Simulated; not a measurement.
# CoH: compression at zero temperature

The task here is to estimate one member of a computed series from the others.

Computed with an electronic-structure code (DFT PBE, scalar-relativistic, plane waves, PAW, unless a step's input says otherwise).

1 further run of the same task is left out (set aside as unsound or not needed).

## Starting point

The structure is cubic, space group Fm-3m (No. 225). The conventional cell has a = 3.702 Å, b = 3.702 Å, c = 3.702 Å, α = 90.00°, β = 90.00°, γ = 90.00°. Co (site symmetry m-3m) has 6 H at 1.85 Å as nearest neighbours. H (site symmetry m-3m) is surrounded by 6 Co at 1.85 Å.

Coordinates:

```
CELL_PARAMETERS angstrom
0.00000 1.85085 1.85085
1.85085 0.00000 1.85085
1.85085 1.85085 0.00000
ATOMIC_POSITIONS crystal
Co 0.00000 0.00000 0.00000
H 0.50000 0.50000 0.50000
```

It goes back to an entry of the Materials Project, which need not be the stable form.

This cell was relaxed beforehand with the same method: volume 6.34 Å³/atom, gap on the mesh none (metal), site moments up to 1.2 μB.

The first run:

File input.yaml:

```yaml
crystal:
  lattice:
    - [0.0, 1.8571784912, 1.8571784912]
    - [1.8571784912, 0.0, 1.8571784912]
    - [1.8571784912, 1.8571784912, 0.0]
  atoms:
    - { symbol: Co, position: [0.0, 0.0, 0.0], spin: 1.3 }
    - { symbol: H, position: [0.5, 0.5, 0.5] }
basis:
  ecutwfc: 420
kpoints:
  mp_grid: { grid: [20, 20, 20] }
hamiltonian:
  xc: pbe
scf:
  occupations: { method: gaussian, width: 0.1 }
output:
  forces: true
  stress: true
  eigenvalues: true
  populations: true
magnetization:
  spin_polarized: true
relax:
  adjacent_minimum: "off"
  f_tol: 0.008
  max_steps: 50
  cell: { stress_tol: 0.08, p_target: -1.0 }
```

Steps of the session up to this table: -1 GPa; 1 GPa; Target pressure 4 GPa; 12 GPa; Target pressure 25 GPa; 50 GPa; 90 GPa.

One table of the session follows, with a row left open; its other results are not shown here.

Lengths are those of the vectors of the cell that was run:

| P (GPa) | V (Å³/atom) | a (Å) | b (Å) | c (Å) | ΔH (eV/atom) |
| --- | --- | --- | --- | --- | --- |
| -1 | 6.37 | 2.622 | 2.622 | 2.622 | -0.040 |
| 0 | 6.34 | 2.617 | 2.617 | 2.617 | 0.000 |
| 1 | 6.31 | 2.614 | 2.614 | 2.614 | 0.039 |
| 4 | ? | ? | ? | ? | ? |
| 12 | 6.03 | 2.574 | 2.574 | 2.574 | 0.463 |
| 25 | 5.76 | 2.535 | 2.535 | 2.535 | 0.940 |
| 50 | 5.38 | 2.478 | 2.478 | 2.478 | 1.807 |
| 90 | 4.96 | 2.412 | 2.412 | 2.412 | 3.095 |

**Question.** Estimate the row for P (GPa) = 4.

Worked estimate for «V (Å³/atom)». A straight line through the neighbours (1, 6.31) and (12, 6.03) gives 6.31 + (6.03 − 6.31) × (4 − 1) / (12 − 1) = 6.23; a parabola fitted to 4 rows on both sides gives 6.23.

**Answer.** V (Å³/atom): 6.23; a (Å): 2.602; b (Å): 2.602; c (Å): 2.602; ΔH (eV/atom): 0.157. In «V (Å³/atom)» the line misses by 0.00 and the parabola by 0.00.

ΔH is E + PV over the energy at zero pressure; a, b and c are the vectors of the computed cell. 

To keep in mind: Other structures may take over in this range; these runs cannot find them.

Cost: 8 timed runs behind this (inputs of 2 atoms) took 20 to 38 s of wall time each (median 34 s), on one thread (processor not recorded). Of these: PBE cell relaxation, 38 s. The program was a development build.
